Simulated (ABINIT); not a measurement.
## MnCo in ABINIT: the effect of starting spin order

The system is MnCo.

```
Co Mn
1.0
     2.85360    0.00000    0.00000
     0.00000    2.85360    0.00000
     0.00000    0.00000    2.85360
Co Mn
1 1
Cartesian
  1.4268 1.4268 1.4268
  0.0000 0.0000 0.0000
```

The cell comes from a database or a generator and needn't be the stable form of this composition.

Alike in all runs:

* Program: ABINIT 10.8.3 (patched build)
* Task: single point
* Functional: PBE
* Potentials or basis: JTH PAW PBE v2.0
* Cutoff: 707 eV
* k mesh: 9 × 9 × 9
* Occupations: fermi-dirac, width 0.05 eV

| starting spin order | energy over the lowest run (meV/atom) | final net moment (μB) | final largest site moment (μB) |
| --- | --- | --- | --- |
| non-magnetic | ? | ? | ? |
| ferromagnetic start | 0.0 | 4.03 | 2.77 |
| ferromagnetic start, larger moments | 0.0 | 4.03 | 2.77 |
| antiferromagnetic start | 448.0 | -0.32 | 1.26 |
| ferrimagnetic start | 448.0 | -0.32 | 1.26 |
| random start | 448.0 | 0.32 | 1.26 |

Problem. What does the run with starting spin order non-magnetic give?

Solution. Energy over the lowest run 465.6 meV/atom; final net moment 0.00 μB; final largest site moment 0.00 μB.

Caveats: the moment fell far below its start of 4 μB, so a state of higher moment may lie lower in energy (some runs); the moment fell far below its start of 4.57 μB, so a state of higher moment may lie lower in energy (some runs).

Cost: 6 timed runs behind this (PBE single point; inputs of 2 atoms) took 56 s to 4.1 min of wall time each (median 2.9 min), on one thread of Arm Neoverse N1. Launch command: `abinit run.abi > log 2>&1`. The hosts were shared with other jobs.
